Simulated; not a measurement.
A calculation with the program of LaTe (ASE script, structure from a CIF):

run.py

```python
import json

import ase.io
import numpy as np
import spglib

import dft as az

atoms = ase.io.read("LaTe.cif")
cell, frac, numbers = spglib.find_primitive((atoms.cell[:], atoms.get_scaled_positions(), atoms.numbers), symprec=1e-5)
atoms = ase.Atoms(numbers, cell=cell, scaled_positions=frac, pbc=True)

calculation = (
    az.Crystal.from_ase(atoms)
    .calculation()
    .kpoints(6, 6, 6)
    .functional("pbe")
    .pseudopotentials(kind="paw", partial_waves="polarizable")
    .occupations(method="fermi_dirac", width=0.15)
    .phonons(method="dfpt", mesh=(2, 2, 2), temperatures=(0.0, 1000.0, 100.0), path=(((0.0, 0.0, 0.0), (0.5,
        0.0, 0.5), (0.5, 0.25, 0.75), (0.375, 0.375, 0.75), (0.0, 0.0, 0.0), (0.5, 0.5, 0.5), (0.625, 0.25, 0.625),
        (0.5, 0.25, 0.75), (0.5, 0.5, 0.5), (0.375, 0.375, 0.75)), ((0.625, 0.25, 0.625), (0.5, 0.0, 0.5))),
        intervals=8)
)
outcome = calculation.run(threads=2, events_out="events.jsonl")

report = outcome.report
for line in open("events.jsonl"):
    event = json.loads(line)
    if event["event"] == "scf_iter":
        d = event["data"]
        print(f"SCF {d['iter']:3d}  HF = {d['harris_foulkes_ev']:.6f} eV  dr2 = {d['dr2_ev']:.2e} eV")
    elif event["event"] in ("relax_step", "md_step"):
        d = event["data"]
        print(f"{event['event']} {d['step']:3d}  E = {d['lagrangian_ev']:.6f} eV")
np.set_printoptions(precision=5, suppress=True, linewidth=110)
print("converged:", report["converged"], "after", report["n_iterations"], "iterations")
print(f"free energy {report['free_energy_ev']:.6f} eV, Fermi level {report['fermi_energy_ev']:.4f} eV")
for key in ("band_edges_ev", "magnetization_mub", "site_moments_mub", "site_moments_nc_mub", "forces_ev_ang",
                "stress_gpa"):
    if report.get(key) is not None:
        print(key, np.array(report[key]), sep="\n")
```

LaTe.cif

```cif
data_LaTe
_cell_length_a 6.25958169
_cell_length_b 6.25958169
_cell_length_c 6.25958169
_cell_angle_alpha 90.00000000
_cell_angle_beta 90.00000000
_cell_angle_gamma 90.00000000
_space_group_name_H-M_alt 'Fm-3m'
_space_group_name_Hall '-F 4 2 3'
_space_group_IT_number 225
loop_
_space_group_symop_operation_xyz
'x,y,z'
'-x,-y,-z'
'-y,x,z'
'y,-x,-z'
'-x,-y,z'
'x,y,-z'
'y,-x,z'
'-y,x,-z'
'x,-y,-z'
'-x,y,z'
'-y,-x,-z'
'y,x,z'
'-x,y,-z'
'x,-y,z'
'y,x,-z'
'-y,-x,z'
'z,x,y'
'-z,-x,-y'
'z,-y,x'
'-z,y,-x'
'z,-x,-y'
'-z,x,y'
'z,y,-x'
'-z,-y,x'
'-z,x,-y'
'z,-x,y'
'-z,-y,-x'
'z,y,x'
'-z,-x,y'
'z,x,-y'
'-z,y,x'
'z,-y,-x'
'y,z,x'
'-y,-z,-x'
'x,z,-y'
'-x,-z,y'
'-y,z,-x'
'y,-z,x'
'-x,z,y'
'x,-z,-y'
'-y,-z,x'
'y,z,-x'
'-x,-z,-y'
'x,z,y'
'y,-z,-x'
'-y,z,x'
'x,-z,y'
'-x,z,-y'
'x,y+1/2,z+1/2'
'-x,-y+1/2,-z+1/2'
'-y,x+1/2,z+1/2'
'y,-x+1/2,-z+1/2'
'-x,-y+1/2,z+1/2'
'x,y+1/2,-z+1/2'
'y,-x+1/2,z+1/2'
'-y,x+1/2,-z+1/2'
'x,-y+1/2,-z+1/2'
'-x,y+1/2,z+1/2'
'-y,-x+1/2,-z+1/2'
[... 41 lines left out ...]
'-x+1/2,-y,z+1/2'
'x+1/2,y,-z+1/2'
'y+1/2,-x,z+1/2'
'-y+1/2,x,-z+1/2'
'x+1/2,-y,-z+1/2'
'-x+1/2,y,z+1/2'
'-y+1/2,-x,-z+1/2'
'y+1/2,x,z+1/2'
'-x+1/2,y,-z+1/2'
'x+1/2,-y,z+1/2'
'y+1/2,x,-z+1/2'
'-y+1/2,-x,z+1/2'
'z+1/2,x,y+1/2'
'-z+1/2,-x,-y+1/2'
'z+1/2,-y,x+1/2'
'-z+1/2,y,-x+1/2'
'z+1/2,-x,-y+1/2'
'-z+1/2,x,y+1/2'
'z+1/2,y,-x+1/2'
'-z+1/2,-y,x+1/2'
'-z+1/2,x,-y+1/2'
'z+1/2,-x,y+1/2'
'-z+1/2,-y,-x+1/2'
'z+1/2,y,x+1/2'
'-z+1/2,-x,y+1/2'
'z+1/2,x,-y+1/2'
'-z+1/2,y,x+1/2'
'z+1/2,-y,-x+1/2'
'y+1/2,z,x+1/2'
'-y+1/2,-z,-x+1/2'
'x+1/2,z,-y+1/2'
'-x+1/2,-z,y+1/2'
'-y+1/2,z,-x+1/2'
'y+1/2,-z,x+1/2'
'-x+1/2,z,y+1/2'
'x+1/2,-z,-y+1/2'
'-y+1/2,-z,x+1/2'
'y+1/2,z,-x+1/2'
'-x+1/2,-z,-y+1/2'
'x+1/2,z,y+1/2'
'y+1/2,-z,-x+1/2'
'-y+1/2,z,x+1/2'
'x+1/2,-z,y+1/2'
'-x+1/2,z,-y+1/2'
'x+1/2,y+1/2,z'
'-x+1/2,-y+1/2,-z'
'-y+1/2,x+1/2,z'
'y+1/2,-x+1/2,-z'
'-x+1/2,-y+1/2,z'
'x+1/2,y+1/2,-z'
'y+1/2,-x+1/2,z'
'-y+1/2,x+1/2,-z'
'x+1/2,-y+1/2,-z'
'-x+1/2,y+1/2,z'
'-y+1/2,-x+1/2,-z'
'y+1/2,x+1/2,z'
'-x+1/2,y+1/2,-z'
'x+1/2,-y+1/2,z'
'y+1/2,x+1/2,-z'
'-y+1/2,-x+1/2,z'
'z+1/2,x+1/2,y'
'-z+1/2,-x+1/2,-y'
'z+1/2,-y+1/2,x'
'-z+1/2,y+1/2,-x'
'z+1/2,-x+1/2,-y'
'-z+1/2,x+1/2,y'
'z+1/2,y+1/2,-x'
'-z+1/2,-y+1/2,x'
'-z+1/2,x+1/2,-y'
'z+1/2,-x+1/2,y'
'-z+1/2,-y+1/2,-x'
'z+1/2,y+1/2,x'
'-z+1/2,-x+1/2,y'
'z+1/2,x+1/2,-y'
'-z+1/2,y+1/2,x'
'z+1/2,-y+1/2,-x'
'y+1/2,z+1/2,x'
'-y+1/2,-z+1/2,-x'
'x+1/2,z+1/2,-y'
'-x+1/2,-z+1/2,y'
'-y+1/2,z+1/2,-x'
'y+1/2,-z+1/2,x'
'-x+1/2,z+1/2,y'
'x+1/2,-z+1/2,-y'
'-y+1/2,-z+1/2,x'
'y+1/2,z+1/2,-x'
'-x+1/2,-z+1/2,-y'
'x+1/2,z+1/2,y'
'y+1/2,-z+1/2,-x'
'-y+1/2,z+1/2,x'
'x+1/2,-z+1/2,y'
'-x+1/2,z+1/2,-y'
loop_
_atom_site_label
_atom_site_type_symbol
_atom_site_symmetry_multiplicity
_atom_site_Wyckoff_symbol
_atom_site_fract_x
_atom_site_fract_y
_atom_site_fract_z
_atom_site_occupancy
La1 La 4 a 0.0000000000 0.0000000000 0.0000000000 1
Te1 Te 4 b 0.5000000000 0.0000000000 0.0000000000 1
```

Potentials or basis: built-in PAW polarizable.

Command:

```console
$ python run.py
```

The cell isn't the ideal one: volume scaled by 0.92.

**Question.** Write the same calculation in another form: native input, structure typed inline.

**Answer.** As run:

The input input.yaml:

```yaml
crystal:
  lattice:
    - [0.0, 3.129790845, 3.129790845]
    - [3.129790845, 0.0, 3.129790845]
    - [3.129790845, 3.129790845, 0.0]
  atoms:
    - { symbol: La, position: [0.0, 0.0, 0.0] }
    - { symbol: Te, position: [0.5, 0.5, 0.5] }
hamiltonian:
  xc: pbe
  pseudopotentials: { kind: paw, partial_waves: polarizable }
kpoints:
  mp_grid: { grid: [6, 6, 6] }
scf:
  occupations: { method: fermi_dirac, width: 0.15 }
phonons:
  method: dfpt
  qmesh: [2, 2, 2]
  temperatures: { t_max: 1000, t_step: 100 }
  qpath:
    path:
      - [[0.0, 0.0, 0.0], [0.5, 0.0, 0.5], [0.5, 0.25, 0.75], [0.375, 0.375, 0.75], [0.0, 0.0, 0.0], [0.5, 0.5, 0.5], [0.625, 0.25, 0.625], [0.5, 0.25, 0.75], [0.5, 0.5, 0.5], [0.375, 0.375, 0.75]]
      - [[0.625, 0.25, 0.625], [0.5, 0.0, 0.5]]
    npoints: 8
```

Potentials or basis: built-in PAW polarizable.

The run is started by

```console
$ dft run input.yaml --threads 2 --pin off --max-ram 5120MiB --backend cpu --events-out ev --progress --plain --runs-dir out
```

Both were run:

|  | ASE script, structure from a CIF | native input, structure typed inline |
| --- | --- | --- |
| Band gap on the k mesh | none (metal or under the smearing width) | none (metal or under the smearing width) |
| Highest phonon frequency | 177 cm⁻¹ | 177 cm⁻¹ |

Keys that steer only the numerical path or the files written may differ.

Caveat: the q mesh is small, so phonon branches between its points and thermal values are rough; some levels weren't fully converged.

Run times: two timed runs behind this (PBE phonon) took 33 s of wall time each, on 2 threads of Arm Neoverse V1. The hosts were shared, and the program was a development build.
